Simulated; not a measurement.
# BN: O on a N site

Computed with DFT PBE, scalar-relativistic, plane waves, PAW. (420 eV cutoff, 2×2×2 k-mesh, Gaussian smearing of 0.01 eV, collinear spin in charge 0 alone)

Host crystal, relaxed:

```xyz
4
Lattice="2.5122 0.0000 0.0000 -1.2561 2.1756 0.0000 0.0000 0.0000 8.3432" Properties=species:S:1:pos:R:3 pbc="T T T"
B     0.0000    1.4504    2.0858
B     1.2561    0.7252    6.2574
N     0.0000    1.4504    6.2574
N     1.2561    0.7252    2.0858
```

Supercell of 48 atoms, rows in host cell vectors: 0 0 1; 2 -2 0; 2 4 0. Atoms relax at the host's cell, keeping the symmetry that the supercell leaves at the site. The cell is small, so energies carry finite-size errors of tenths of an eV. The host's Kohn–Sham gap is 4.40 eV. Atoms are taken from and returned to the elements' standard states. Charged cells are corrected for image charges with the computed static dielectric tensor (mean 4.4) and aligned with the host's potential at far atoms (alignment terms reach 0.34 eV; the program doubts the alignment in some charges, where it is up to 0.34 eV). No band-filling term is added, and the Fermi level counts from the host's valence band top.

Defect: O on a N site at (0.333, 0.667, 0.750) of the host cell.

Q: What is the formation energy of the neutral defect?

A: 1.52 eV.

Q: Does the neutral defect carry a moment, and how do its surroundings relax?

A: It changes the cell's moment by 1.00 μB. The nearest neighbours before are 3 B at 1.45 Å; after relaxation the atoms near the site are 3 B at 1.49 Å; the largest move is 0.04 Å.

Q: Charges +1, 0, -1 were computed. Which is stable where in the gap?

A: Among the charges computed the stable one is +1 at the valence band top, changing to 0 at 3.44 eV. In charge -1 the extra carrier would gain by moving to a band edge of the host, so it isn't bound in the gap. In charge 0, -1 the cell has partly filled bands: a level of the defect may be part filled, the carrier may sit in the host's bands, or levels may cross between the k points, so transitions that involve it are doubtful. Levels between neighbouring charges: (+1/0) 3.44 eV, (0/-1) 4.78 eV.

Time and hardware: 7 of the runs behind this (inputs of 2 to 48 atoms) took 0.82 to 52 s of wall time each (median 14 s), on 1 to 8 threads of Intel Xeon 6975P-C (Granite Rapids), where recorded. Among them: PBE single point, 2.5 s on 4 threads; PBE relaxation (3 runs), 14 to 52 s each on 4 threads. Launch command of the longest: `dft run input.yaml --threads 4 --pin off --max-ram 6144MiB --backend cpu --events-out ev --progress --plain --runs-dir out`. Each time covers all that its run computed. Some machines were shared, and the program was a development build.
